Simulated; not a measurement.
**Competing spin states in FePSe3**

```
Fe P Se
1.0
     3.13250    1.80855    6.60000
    -3.13250    1.80855    6.60000
     0.00000   -3.61710    6.60000
Fe P Se
2 2 6
Direct
  0.83130 0.83130 0.83130
  0.16580 0.16580 0.16580
  0.55690 0.55690 0.55690
  0.44370 0.44370 0.44370
  0.56970 0.23230 0.94180
  0.94180 0.56970 0.23230
  0.23230 0.94180 0.56970
  0.41150 0.74550 0.08300
  0.08300 0.41150 0.74550
  0.74550 0.08300 0.41150
```

All energies were calculated with an electronic-structure code (r2SCAN; 500 eV; 4×4×4 Γ-centred mesh; fermi-dirac occupations of width 0.050 eV). The atoms are fixed and numbered as listed; spin is collinear, without spin-orbit coupling.

The cycle has several fixed points for this cell. Moments (μB):

```csv
state,Fe1,Fe2,other atoms together,size of the net moment a cell
A,3.50,3.45,0.44,8.00
B,0.00,0.00,0.00,0.00
C,3.44,-3.38,-0.01,0.00
```

Site moments are taken in small spheres that don't touch (radius about 0.4 of the atom's shortest bond), so those of the magnetic atoms read low, and they needn't add up to the net moment. State B was run without spin polarisation.

Task: What is the order in energy at zero smearing?

Result: State A (parallel moments) comes first by a margin too small to trust; C (antiparallel, compensated) is level with it, B (without moments) lies 232 meV above it, all counted an atom of the cell. The two lowest differ by only 0.1 meV for each atom with a column above, which mesh or functional could overturn.

Task: Which states have a gap on the mesh, and what pressure does each exert on this cell?

Result: A: gap 0.46 eV, 0.2 GPa; B: gap 0.92 eV, -5.5 GPa; C: gap 0.54 eV, 0.1 GPa (positive in compression). Moments take up room: without them the pressure is lower, so that state wants a smaller cell.

Task: How much does the cell gain by forming moments?

Result: 232 meV an atom of the cell, or 1160 meV for each Fe atom, against state B, which has none. A run without spin would miss this and give wrong energies and forces. That state isn't the paramagnet, which keeps its moments, so this is no ordering energy.

The cell is that of a Crystallography Open Database entry, unchanged.

Caveats: only orders that fit this cell and collinear spins were tried, so the true order may need a larger cell or canted moments; atoms and cell are not relaxed, and each state would relax in its own way; semilocal functionals without U often misplace the states of 3d oxides, halides and chalcogenides; one start a pattern, so a lower state of the same pattern may exist; the atoms stand off equilibrium, with forces up to 0.9 eV/Å.
